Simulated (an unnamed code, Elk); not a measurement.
# SrCd by two all-electron programs

```yaml
crystal:
  lattice:
    - [4.03563, 0.00000, 0.00000]
    - [0.00000, 4.03563, 0.00000]
    - [0.00000, 0.00000, 4.03563]
  atoms:
    - { symbol: Sr, position: [0.50000, 0.50000, 0.50000] }
    - { symbol: Cd, position: [0.00000, 0.00000, 0.00000] }
```

Atom numbers follow the list: Sr1, Cd2.

The cell is the one relaxed in the Materials Project (mp-30496), not relaxed further here; entries there can be hypothetical.

Methods: DFT, PBE, all-electron LAPW, scalar-relativistic (unnamed code); DFT, PBE, all-electron APW+lo, Dirac cores, scalar-relativistic bands (Elk 11.2.3 with local patches).

For LAPW: a Γ-centred 9×9×9 k mesh, Fermi–Dirac smearing of 0.05 eV, basis error target 0.5 meV/atom, no spin polarisation. Elk uses a Γ-centred 8×8×8 k mesh, Fermi–Dirac smearing of 0.0816 eV, R·Kmax = 8 on the mean sphere radius, lmax = 10; local orbitals for empty d or f shells were added to the species files.

Levels are in eV from the Fermi level of each run, named by the unnamed code's filling and matched by band index.

```tsv
quantity	unnamed code	Elk	difference
third level below zero at Γ (0.000, 0.000, 0.000)	-8.516	-8.491	+0.025
highest filled level at Γ (0.000, 0.000, 0.000)	-5.759	-5.754	+0.005
lowest empty level at Γ (0.000, 0.000, 0.000)	1.318	1.341	+0.023
third empty level at Γ (0.000, 0.000, 0.000)	3.892	3.896	+0.004
third level below zero at R (0.500, 0.500, 0.500)	-0.763	-0.756	+0.007
lowest empty level at R (0.500, 0.500, 0.500)	4.447	4.472	+0.025
third level below zero at M (0.500, 0.500, 0.000)	-3.114	-3.114	0.000
highest filled level at M (0.500, 0.500, 0.000)	-0.058	-0.047	+0.011
lowest empty level at M (0.500, 0.500, 0.000)	1.063	1.081	+0.018
```

(1) How closely do the listed levels (all under 8 eV) agree, and where least?

## Answers

(1) On average within 13 meV; the largest difference is 25 meV, for the lowest empty level at R (0.500, 0.500, 0.500). Mesh, smearing or basis can differ between the runs, so the differences give a measure of numerical error and don't rank the programs.

Wall-clock times with 2 atoms in the input: unnamed code, 7.3 s on one thread (processor not recorded). Time covers all that its run computed. The unnamed code was a development build.
